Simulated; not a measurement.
# Relaxation of Cu2Se, part 2 of 2

The start is Cu2Se, a database entry, slightly rescaled. Where does it settle when we relax cell and atoms, and what is it like there?

DFT, PBE, collinear spin, plane waves, PAW. Relaxing cell and atoms.

## (3) The output, continued

Output, continued:

```text
SCF iter   1: F=—  HF=-18719.299895 eV  |F-HF|=—  |Δ(HF+E_count)|=         —  Δρ=2.15e-3 (↑2.15e-3 ↓9.79e-4)  dr2=1.93e-3  dr2_m=5.77e-4  M=0.001 μB ∫|m|=0.002 μB  β_m=0.30  ethr=3.57e-6  ⟨swp⟩=1.8  Hψ=6018  notcnv=0
preconditioner: auto → none  [insulator: Δε(μ)=0.292 eV  Ē_g=10.193 eV  σ=0.236 eV  W_gap=0.57  n_scr=14 (ndim 8)  ℏωp=28.1 eV  f_vac=0.068  D(μ)=0.52/eV (n_scr^D=0)  ε∞_Penn≈8.6]
SCF iter   2: F=—  HF=-18719.299876 eV  |F-HF|=—  |Δ(HF+E_count)|=   1.90e-5  Δρ=1.29e-3 (↑8.81e-4 ↓1.29e-3)  dr2=8.15e-4  dr2_m=2.82e-4  M=0.001 μB ∫|m|=0.002 μB  β_m=0.27  ethr=3.57e-6  ⟨swp⟩=2.0  Hψ=2016  notcnv=0
SCF iter   3: F=—  HF=-18719.299753 eV  |F-HF|=—  |Δ(HF+E_count)|=   1.23e-4  Δρ=8.32e-4 (↑8.32e-4 ↓5.98e-4)  dr2=1.43e-4  dr2_m=1.93e-4  M=0.000 μB ∫|m|=0.002 μB  β_m=0.35  ethr=1.51e-6  ⟨swp⟩=2.0  Hψ=1822  notcnv=0
SCF iter   4: F=—  HF=-18719.299844 eV  |F-HF|=—  |Δ(HF+E_count)|=   9.11e-5  Δρ=6.17e-4 (↑6.17e-4 ↓3.64e-4)  dr2=2.27e-4  dr2_m=3.65e-5  M=0.000 μB ∫|m|=0.001 μB  β_m=0.27  ethr=2.66e-7  ⟨swp⟩=2.0  Hψ=2002  notcnv=0
SCF iter   5: F=—  HF=-18719.299817 eV  |F-HF|=—  |Δ(HF+E_count)|=   2.74e-5  Δρ=9.16e-5 (↑9.16e-5 ↓8.87e-5)  dr2=3.18e-6  dr2_m=2.85e-6  M=0.000 μB ∫|m|=0.001 μB  β_m=0.39  ethr=2.66e-7  ⟨swp⟩=2.0  Hψ=1711  notcnv=0
SCF iter   6: F=—  HF=-18719.299819 eV  |F-HF|=—  |Δ(HF+E_count)|=   1.84e-6  Δρ=2.99e-5 (↑2.65e-5 ↓2.99e-5)  dr2=5.85e-7  dr2_m=1.27e-7  M=-0.000 μB ∫|m|=0.000 μB  β_m=0.56  ethr=5.88e-9  ⟨swp⟩=2.5  Hψ=1892  notcnv=0
iter 7 did not close the SCF: its close was put off for a magnetic moment that had not settled (scf_convergence_deferred on its scf_iter line)
SCF iter   7: F=-18719.299819 eV  HF=-18719.299819 eV  |F-HF|=9.93e-9  |Δ(HF+E_count)|=   1.75e-7  Δρ=5.38e-6 (↑5.38e-6 ↓3.56e-6)  dr2=2.95e-9  dr2_m=7.81e-9  M=-0.000 μB ∫|m|=0.000 μB  β_m=0.78  ethr=5.56e-10  ⟨swp⟩=7.3  Hψ=7819  notcnv=0
iter 8 did not close the SCF: its close was put off for a magnetic moment that had not settled (scf_convergence_deferred on its scf_iter line)
SCF iter   8: F=-18719.299819 eV  HF=-18719.299819 eV  |F-HF|=1.96e-10  |Δ(HF+E_count)|=   1.28e-8  Δρ=2.48e-6 (↑1.39e-6 ↓2.48e-6)  dr2=8.28e-10  dr2_m=1.61e-9  M=-0.000 μB ∫|m|=0.000 μB  β_m=0.89  ethr=5.46e-12  ⟨swp⟩=5.0  Hψ=7157  notcnv=0
SCF iter   9: F=-18719.299819 eV  HF=-18719.299819 eV  |F-HF|=5.49e-10  |Δ(HF+E_count)|=   1.22e-9  Δρ=5.08e-7 (↑2.68e-7 ↓5.08e-7)  dr2=2.31e-10  dr2_m=3.08e-11  M=-0.000 μB ∫|m|=0.000 μB  ethr=1.53e-12  ⟨swp⟩=5.0  Hψ=6997  notcnv=0
the starting moments were not kept: the SCF closed with an absolute magnetisation of 6.1e-6 μB, where they sum to 2 μB in size (2 sites). That is at most 0.1 of that sum. Measured as dr2_m measures the in/out step, that magnetisation stands 9.7e-12 eV from none, at or under the dr2_threshold of 3.0e-7 eV: it is no larger than a step whose dr2_m would equal this threshold.
SCF 3 converged in 9 iterations: F = -18719.299819 eV  dr2 = 2.31e-10
relax step   3: F+E_penalty+E_count = -18719.29981897 eV  Δ(F+E_penalty+E_count) = -3.683e-3 eV  max|allowed force component| = 3.807e-17 eV/Å  Δτ_max = 0.0000 Å  P = +0.192 GPa  Ω = 48.774 Å³  energy of the carried Pulay correction = +1.508e-3 eV  (9 SCF iters, dr2 threshold 3.00e-7 eV, accepted)
Crystal: 3 atoms, lattice volume = 48.884 Å³
iter 1 solved again at ethr=5.82e-8 eV; its pass at ethr=3.10e-3 eV (dr2=3.14e-5 eV) is discarded
SCF iter   1: F=—  HF=-18719.299833 eV  |F-HF|=—  |Δ(HF+E_count)|=         —  Δρ=2.68e-4 (↑2.68e-4 ↓1.22e-4)  dr2=3.02e-5  dr2_m=9.00e-6  M=-0.000 μB ∫|m|=0.000 μB  β_m=0.30  ethr=5.82e-8  ⟨swp⟩=2.0  Hψ=5775  notcnv=0
preconditioner: auto → none  [insulator: Δε(μ)=0.298 eV  Ē_g=10.193 eV  σ=0.236 eV  W_gap=0.58  n_scr=14 (ndim 8)  ℏωp=28.1 eV  f_vac=0.069  D(μ)=0.52/eV (n_scr^D=0)  ε∞_Penn≈8.6]
SCF iter   2: F=—  HF=-18719.299832 eV  |F-HF|=—  |Δ(HF+E_count)|=   3.52e-7  Δρ=1.61e-4 (↑1.10e-4 ↓1.61e-4)  dr2=1.26e-5  dr2_m=4.39e-6  M=-0.000 μB ∫|m|=0.000 μB  β_m=0.27  ethr=5.59e-8  ⟨swp⟩=2.0  Hψ=1959  notcnv=0
SCF iter   3: F=—  HF=-18719.299830 eV  |F-HF|=—  |Δ(HF+E_count)|=   1.92e-6  Δρ=1.04e-4 (↑1.04e-4 ↓7.46e-5)  dr2=2.24e-6  dr2_m=3.01e-6  M=-0.000 μB ∫|m|=0.000 μB  β_m=0.35  ethr=2.34e-8  ⟨swp⟩=2.0  Hψ=1822  notcnv=0
SCF iter   4: F=—  HF=-18719.299832 eV  |F-HF|=—  |Δ(HF+E_count)|=   1.45e-6  Δρ=7.71e-5 (↑7.71e-5 ↓4.58e-5)  dr2=3.59e-6  dr2_m=5.69e-7  M=-0.000 μB ∫|m|=0.000 μB  β_m=0.27  ethr=4.15e-9  ⟨swp⟩=2.0  Hψ=2006  notcnv=0
iter 5 did not close the SCF: its close was put off for a magnetic moment that had not settled (scf_convergence_deferred on its scf_iter line)
SCF iter   5: F=-18719.299831 eV  HF=-18719.299831 eV  |F-HF|=3.12e-9  |Δ(HF+E_count)|=   4.34e-7  Δρ=1.14e-5 (↑1.14e-5 ↓1.12e-5)  dr2=5.36e-8  dr2_m=4.40e-8  M=-0.000 μB ∫|m|=0.000 μB  β_m=0.40  ethr=1.70e-10  ⟨swp⟩=6.1  Hψ=8452  notcnv=0
iter 6 did not close the SCF: its close was put off for a magnetic moment that had not settled (scf_convergence_deferred on its scf_iter line)
SCF iter   6: F=-18719.299831 eV  HF=-18719.299831 eV  |F-HF|=5.38e-10  |Δ(HF+E_count)|=   2.81e-8  Δρ=3.67e-6 (↑3.20e-6 ↓3.67e-6)  dr2=8.52e-9  dr2_m=1.96e-9  M=0.000 μB ∫|m|=0.000 μB  β_m=0.57  ethr=9.93e-11  ⟨swp⟩=5.2  Hψ=7187  notcnv=0
iter 7 did not close the SCF: its close was put off for a magnetic moment that had not settled (scf_convergence_deferred on its scf_iter line)
SCF iter   7: F=-18719.299831 eV  HF=-18719.299831 eV  |F-HF|=8.37e-11  |Δ(HF+E_count)|=   2.81e-9  Δρ=7.66e-7 (↑7.66e-7 ↓3.46e-7)  dr2=8.87e-11  dr2_m=1.21e-10  M=0.000 μB ∫|m|=0.000 μB  β_m=0.72  ethr=1.58e-11  ⟨swp⟩=5.1  Hψ=6980  notcnv=0
SCF iter   8: F=-18719.299831 eV  HF=-18719.299831 eV  |F-HF|=3.64e-12  |Δ(HF+E_count)|=  1.46e-10  Δρ=3.22e-7 (↑2.16e-7 ↓3.22e-7)  dr2=1.12e-11  dr2_m=3.09e-11  M=0.000 μB ∫|m|=0.000 μB  ethr=1.00e-12  ⟨swp⟩=4.1  Hψ=6257  notcnv=0
the starting moments were not kept: the SCF closed with an absolute magnetisation of 7.3e-6 μB, where they sum to 2 μB in size (2 sites). That is at most 0.1 of that sum. Measured as dr2_m measures the in/out step, that magnetisation stands 1.3e-11 eV from none, at or under the dr2_threshold of 9.2e-8 eV: it is no larger than a step whose dr2_m would equal this threshold.
SCF 4 converged in 8 iterations: F = -18719.299831 eV  dr2 = 1.12e-11
relax step   4: F+E_penalty+E_count = -18719.29983135 eV  Δ(F+E_penalty+E_count) = -1.238e-5 eV  max|allowed force component| = 4.356e-17 eV/Å  Δτ_max = 0.0000 Å  P = -0.006 GPa  Ω = 48.884 Å³  energy of the carried Pulay correction = +1.457e-3 eV  (8 SCF iters, dr2 threshold 9.17e-8 eV, accepted)
Initial wavefunctions: pseudopotential atomic-orbital guess (no wavefunctions were taken with the density)
iter 1 solved again at ethr=1.54e-8 eV; its pass at ethr=3.10e-3 eV (dr2=8.30e-6 eV) is discarded
SCF iter   1: F=—  HF=-18719.298089 eV  |F-HF|=—  |Δ(HF+E_count)|=         —  Δρ=6.95e-5 (↑6.94e-5 ↓6.95e-5)  dr2=1.54e-6  dr2_m=3.21e-11  M=0.000 μB ∫|m|=0.000 μB  β_m=0.30  ethr=1.54e-8  ⟨swp⟩=3.8  Hψ=8730  notcnv=0
preconditioner: auto → none  [insulator: Δε(μ)=0.298 eV  Ē_g=10.191 eV  σ=0.236 eV  W_gap=0.58  n_scr=14 (ndim 8)  ℏωp=28.1 eV  f_vac=0.070  D(μ)=0.52/eV (n_scr^D=0)  ε∞_Penn≈8.6]
SCF iter   2: F=—  HF=-18719.298088 eV  |F-HF|=—  |Δ(HF+E_count)|=   1.77e-6  Δρ=7.88e-5 (↑7.88e-5 ↓7.85e-5)  dr2=6.44e-6  dr2_m=2.06e-11  M=0.000 μB ∫|m|=0.000 μB  β_m=0.49  ethr=2.86e-9  ⟨swp⟩=2.0  Hψ=2444  notcnv=0
SCF iter   3: F=—  HF=-18719.298089 eV  |F-HF|=—  |Δ(HF+E_count)|=   1.26e-6  Δρ=3.86e-5 (↑3.84e-5 ↓3.86e-5)  dr2=1.21e-6  dr2_m=1.10e-11  M=0.000 μB ∫|m|=0.000 μB  β_m=0.52  ethr=2.86e-9  ⟨swp⟩=2.0  Hψ=1887  notcnv=0
SCF iter   4: F=—  HF=-18719.298089 eV  |F-HF|=—  |Δ(HF+E_count)|=   1.64e-8  Δρ=1.96e-5 (↑1.96e-5 ↓1.96e-5)  dr2=5.11e-7  dr2_m=2.93e-12  M=0.000 μB ∫|m|=0.000 μB  β_m=0.42  ethr=2.24e-9  ⟨swp⟩=2.0  Hψ=2376  notcnv=0
SCF iter   5: F=—  HF=-18719.298089 eV  |F-HF|=—  |Δ(HF+E_count)|=   5.87e-8  Δρ=1.02e-5 (↑1.02e-5 ↓1.01e-5)  dr2=1.32e-7  dr2_m=2.20e-12  M=0.000 μB ∫|m|=0.000 μB  β_m=0.34  ethr=9.47e-10  ⟨swp⟩=2.0  Hψ=1766  notcnv=0
SCF iter   6: F=—  HF=-18719.298089 eV  |F-HF|=—  |Δ(HF+E_count)|=   1.37e-8  Δρ=3.08e-6 (↑3.08e-6 ↓3.07e-6)  dr2=7.64e-9  dr2_m=1.36e-12  M=0.000 μB ∫|m|=0.000 μB  β_m=0.58  ethr=2.45e-10  ⟨swp⟩=2.0  Hψ=1496  notcnv=0
SCF iter   7: F=—  HF=-18719.298089 eV  |F-HF|=—  |Δ(HF+E_count)|=   3.88e-9  Δρ=4.24e-7 (↑4.24e-7 ↓4.24e-7)  dr2=1.23e-10  dr2_m=2.59e-13  M=0.000 μB ∫|m|=0.000 μB  β_m=0.65  ethr=1.41e-11  ⟨swp⟩=2.2  Hψ=2006  notcnv=0
SCF iter   8: F=-18719.298089 eV  HF=-18719.298089 eV  |F-HF|=3.64e-12  |Δ(HF+E_count)|=  6.91e-11  Δρ=4.75e-8 (↑4.39e-8 ↓4.75e-8)  dr2=1.72e-12  dr2_m=5.25e-14  M=0.000 μB ∫|m|=0.000 μB  ethr=1.00e-12  ⟨swp⟩=5.0  Hψ=5636  notcnv=0
the starting moments were not kept: the SCF closed with an absolute magnetisation of 2.3e-7 μB, where they sum to 2 μB in size (2 sites). That is at most 0.1 of that sum. Measured as dr2_m measures the in/out step, that magnetisation stands 1.4e-14 eV from none, at or under the dr2_threshold of 3.0e-11 eV: it is no larger than a step whose dr2_m would equal this threshold.
SCF 5 converged in 8 iterations: F = -18719.298089 eV  dr2 = 1.72e-12
relax step   5: F+E_penalty+E_count = -18719.29808882 eV  Δ(F+E_penalty+E_count) = +1.743e-3 eV  max|allowed force component| = 4.539e-17 eV/Å  Δτ_max = 0.0000 Å  P = +0.021 GPa  Ω = 48.884 Å³  stress off target by 2.13e-2 GPa  SCF on the basis re-selected at this cell (its energy is not comparable with the rows above)  (8 SCF iters)
basis re-selected at this cell: Δ(F+E_penalty+E_count) = +1.743e-3 eV, ΔP = +0.027 GPa vs the last step (what re-selecting the basis moved, of the pressure what is left beyond the Pulay correction that the steps carried, after the strain that the cell walked since its last selection, with what the two solves' SCF thresholds leave and, on support functions, any second-order correction that the steps lacked; it is no measure of the basis error at this ecutwfc). This SCF's stress stands 2.13e-2 GPa from its target on what of the cell is left free (relax.cell.stress_tol is 5.00e-2 GPa) and its largest allowed force component is 4.54e-17 eV/Å (relax.f_tol is 1.00e-2 eV/Å): within both
SCF converged after 8 iterations
Magnetization: 0.0000 μB (27.0000 up, 27.0000 down)
Absolute magnetization: 0.0000 μB (∫|ρ↑−ρ↓|, with the PAW one-centre terms)
Spin contamination: 0.0000 ħ² per cell (⟨S²⟩ above its minimum at these occupations)
Per-site moments (μB) at R_I (Å): [(2.408953181927438e-8, 1.0367333348911387), (1.2561794516955523e-8, 1.0367333348911387), (3.8938416946258994e-8, 1.0367333348911387)]
Free energy (F): -18719.298089 eV
Harris-Foulkes:  -18719.298089 eV  (|F-HF|=3.64e-12)
Internal energy: -18719.283539 eV  (E = F + TS)
E sigma→0 (E₀):  -18719.290814 eV
Entropy (-TS):   -0.014549 eV (-4.850 meV/atom)
Fermi energy:    12.628691 eV
--- Per-component energies (eV) ---
  E_band       = -1191.677820
  E_kinetic    = 718.540633
  E_local      = -11726.743629  (includes V_loc(G=0)·N_el)
  E_nonlocal   = 202.883333
  E_hartree    = 5327.206416
  E_xc         = -280.670185
  E_vxc        = -325.858301  (∫ρ·V_xc dr)
  E_paw        = -5253.424716  (= ΣΔE_a)
  E_vpaw       = -714.912520  (= ΣTr[D̂ρ^β])
  E_aug_tail   = -0.000147  (compensation charges beyond the density's cutoff)
  E_ewald      = -7707.075243
  E_smearing   = -0.014549  (= −TS)
  E_closure    = -0.000000  (closes the sum)
  Σ components = -18719.298089   (vs F -18719.298089, Δ=0.00e0)
--- Forces (eV/Å), atoms counted from 1 ---
  atom   1  Cu    -0.00000000    -0.00000000    -0.00000000
  atom   2  Cu     0.00000000     0.00000000     0.00000000
  atom   3  Se     0.00000000     0.00000000     0.00000000
  max |Σ_I F_I| component: 4.42e-17 eV/Å
--- Stress (GPa, compression-positive) ---
        0.021317       0.000000       0.000000
        0.000000       0.021317       0.000000
        0.000000       0.000000       0.021317
  P = ⅓ Tr σ = 0.0213 GPa (0.213 kbar)
--- Band table (eV; the first three rows and the last of 40) ---
  k-point 0 ↑: bands = ["-100.0815", "-99.2123", "-57.4689", "-57.4689", "-57.4689", "-56.6220", "-56.6220", "-56.6220", "-35.7985", "-35.7985", "-35.7985", "-35.7955", "-35.7955", "-1.9008", "8.1932", "8.1932", "8.1932", "9.2723", "9.2723", "10.1442", "10.1442", "10.1442", "10.8737", "10.8737", "10.8824", "12.3304", "12.3304", "12.3304", "17.9000", "17.9000", "17.9000", "20.9045", "20.9045", "20.9045"]
  k-point 1 ↑: bands = ["-100.0815", "-99.2123", "-57.4689", "-57.4689", "-57.4689", "-56.6221", "-56.6220", "-56.6220", "-35.7985", "-35.7984", "-35.7984", "-35.7955", "-35.7955", "-1.7675", "7.6243", "8.1538", "8.1538", "9.3342", "9.3342", "9.8211", "10.1013", "10.1013", "10.8686", "10.8686", "11.0262", "12.3361", "12.3361", "12.8504", "17.1738", "17.7877", "17.7877", "20.4107", "20.4107", "20.5641"]
  k-point 2 ↑: bands = ["-100.0815", "-99.2123", "-57.4690", "-57.4690", "-57.4689", "-56.6222", "-56.6220", "-56.6220", "-35.7985", "-35.7984", "-35.7984", "-35.7955", "-35.7955", "-1.4358", "6.5215", "8.0751", "8.0751", "9.4234", "9.4234", "9.4949", "10.0781", "10.0781", "10.8487", "10.8487", "11.0310", "12.3439", "12.3439", "13.4021", "16.8619", "17.1203", "17.1203", "20.4810", "21.0934", "21.0934"]
  k-point 19 ↓: bands = ["-100.0815", "-99.2123", "-57.4693", "-57.4692", "-57.4686", "-56.6226", "-56.6218", "-56.6218", "-35.7985", "-35.7984", "-35.7983", "-35.7955", "-35.7954", "-0.8688", "6.5693", "7.1982", "7.9535", "9.0029", "9.4776", "9.5023", "9.6447", "9.9889", "10.6345", "10.8365", "10.8481", "10.9612", "11.0733", "14.7200", "16.6172", "17.6554", "19.2665", "20.9370", "22.6623", "25.0416"]
--- Relaxed structure (4 steps of the walk, 4 accepted, 1 SCFs on fresh bases) ---
  F+E_penalty+E_count = -18719.29808882 eV   max|allowed force component| = 4.539e-17 eV/Å   (the final SCF, on the basis selected at the relaxed cell)
  cell:  # Å, volume = 48.8841 Å³
    - [-2.3566095652142103e-34, 2.9021007029200363, 2.9021007029200363]
    - [2.9021007029200363, 2.3948248554609272e-33, 2.9021007029200363]
    - [2.9021007029200363, 2.9021007029200363, 2.0063027379526384e-33]
  atoms:
    - { symbol: Cu, position: [0.24999999999999997, 0.24999999999999997, 0.24999999999999997] }
    - { symbol: Cu, position: [0.49999999999999994, 0.49999999999999994, 0.49999999999999994] }
    - { symbol: Se, position: [-9.010915074510123e-34, 7.977890158347827e-34, 7.45884024823462e-34] }
--- Löwdin populations: 3 sites ---
  site symbol       q [e]    m [muB]
     0     Cu     18.4977     0.0000
     1     Cu     18.5938    -0.0000
     2     Se     16.6299     0.0000
  spilling = 0.005159 (of n_electrons = 54.000000)
--- Bader charges: 3 sites ---
  site symbol  charge [e]  shift [e]    m [muB]
     0     Cu      0.2259     0.0028     0.0000
     1     Cu      0.2928     0.0004     0.0000
     2     Se     -0.5188     0.0032     0.0000
  estimated error of the sums over rays = 6.7e-4 e
```

It took 46 s on 2 threads of Arm Neoverse V1, shared host; peak memory 0.38 GiB.

Relaxation path:

| step | energy from step 1 (eV/cell) | largest force component (eV/Å) | pressure (GPa) | volume (Å³) |
| --- | --- | --- | --- | --- |
| 1 | 0.0000 | 0.0000 | -4.80 | 52.12 |
| 2 | -0.0495 | 0.0000 | -1.34 | 49.67 |
| 3 | -0.0532 | 0.0000 | 0.19 | 48.77 |
| 4 | -0.0532 | 0.0000 | -0.01 | 48.88 |
| 5 | -0.0515 | 0.0000 | 0.02 | 48.88 |

Step 1 is the start. Step 5 repeats the geometry before on a plane-wave basis chosen anew for that cell, so the energy can jump there without any move; the table keeps such jumps.

| input's cell | before | after | change |
| --- | --- | --- | --- |
| a (Å) | 4.193 | 4.104 | -2.1 % |
| b (Å) | 4.193 | 4.104 | -2.1 % |
| c (Å) | 4.193 | 4.104 | -2.1 % |
| volume (Å³/atom) | 17.37 | 16.29 | -6.2 % |

## (4) Density of states

Counts of states in windows (eV from the Fermi level; tetrahedra), total and projected:

```csv
from,to,total,Cu s,Cu d,Se p
-7.0,-6.0,1.72,0.56,0.18,0.93
-6.0,-5.0,0.79,0.10,0.20,0.46
-5.0,-4.0,3.49,0.10,1.57,1.78
-4.0,-3.0,5.86,0.22,5.48,0.09
-3.0,-2.0,4.21,0.05,3.74,0.35
-2.0,-1.0,8.25,0.14,7.53,0.46
-1.0,0.0,1.67,0.03,0.90,0.69
0.0,1.0,0.35,0.17,0.05,0.08
1.0,2.0,1.34,0.63,0.10,0.29
2.0,3.0,0.31,0.14,0.02,0.06
3.0,4.0,1.68,0.76,0.07,0.32
4.0,5.0,1.38,0.20,0.03,0.13
```

## (5) How the electrons are shared

By element, from the tables in the log (a charge is positive for electrons lost): Löwdin charges also hold the electrons that the projection spills.

| element | atoms | Bader charge (e) | Bader volume (Å³) | Löwdin charge (e) |
| --- | --- | --- | --- | --- |
| Cu | 2 | +0.23 to +0.29 | 12.2 to 14.0 | +0.41 to +0.50 |
| Se | 1 | -0.52 | 22.6 | -0.63 |

The Löwdin projection spills 0.5 % of the electrons and depends on the orbitals chosen; where it disagrees with Bader's partition, neither is an observable.

## (6) Real-space fields

Maps in the plane spanned by b and c at height 0.250 along a (axes of the input's cell), one cell: b runs left to right (12 points from zero), c bottom to top (12 points), 60° apart. Near the nuclei they are pseudo-fields.

Valence density. Ten steps from '0' (0.19 e/Å³) to '9' (69.90 e/Å³), finer at the low end (step k begins (100^(k/10) - 1)/99 of the way up):
```
100000000011
100000000001
000000000000
000000000000
000000010000
000000000000
024200000000
047740000000
027972000000
004774000000
000242000000
000000000011
```

ELF. Ten even steps from '0' (0.13) to '9' (0.93):
```
774100014777
775200002577
775200000257
554200000024
111100000001
000000000000
011100000000
016610000000
016961012221
101661014554
510111015777
751000015777
```

Atoms within 0.2 Å of the plane, in fractions of b and c: Cu at (0.25, 0.25).

Along short contacts, where the density is least:

```csv
contact,length (Å),minimum at (fraction),density (e/Å³),ELF
Cu1–Se3,2.513,0.45,0.371,0.24
Cu1–Cu2,2.513,0.50,0.270,0.20
```

## (7) Results

What follows sums up all 2 parts.

```
                                                 quantity                                                                      value
                                                    moves                                                                          3
                                            energy gained                                                              17.7 meV/atom
                                             largest move                                                                     0.00 Å
                     space group (0.01 Å), before / after                                                              F-43m / F-43m
                                                     cell  a = 4.104 Å, b = 4.104 Å, c = 4.104 Å, α = 60.00°, β = 60.00°, γ = 60.00°
                                                   volume                                                     16.29 Å³/atom (-6.2 %)
                                      pressure at the end                                                                   0.02 GPa
           formation energy (elements from separate runs)                                                               0.05 eV/atom
                                                character                                                                      metal
density of states, mean within 0.25 eV of the Fermi level                                                       0.13 per eV per cell
                                            Bader charges                                              Cu +0.23 to +0.29, Se -0.52 e
                                                  moments                                                                       none
```

What this shows: The volume shrank by 6.2 %, and the atoms end where they began within the cell; the energy fell by 17.7 meV per atom. The run held to 24 symmetry operations, so a lower structure without them is not ruled out. Bands barely cross the Fermi level: a semimetal or poor metal at this level, where functional and spin-orbit coupling decide; within 0.25 eV of the Fermi level the density of states averages 0.13 per eV per cell, mostly Cu s (33 %), Se p (32 %) and Cu d (27 %). Set against separate runs on the elements (Cu fcc, Se trigonal (grey) selenium), it forms at 0.05 eV per atom, so at this geometry it is not bound against them. By Bader's partition Cu gives up most (+0.26 e) and Se takes most (-0.52 e).

Keep in mind: wide smearing.
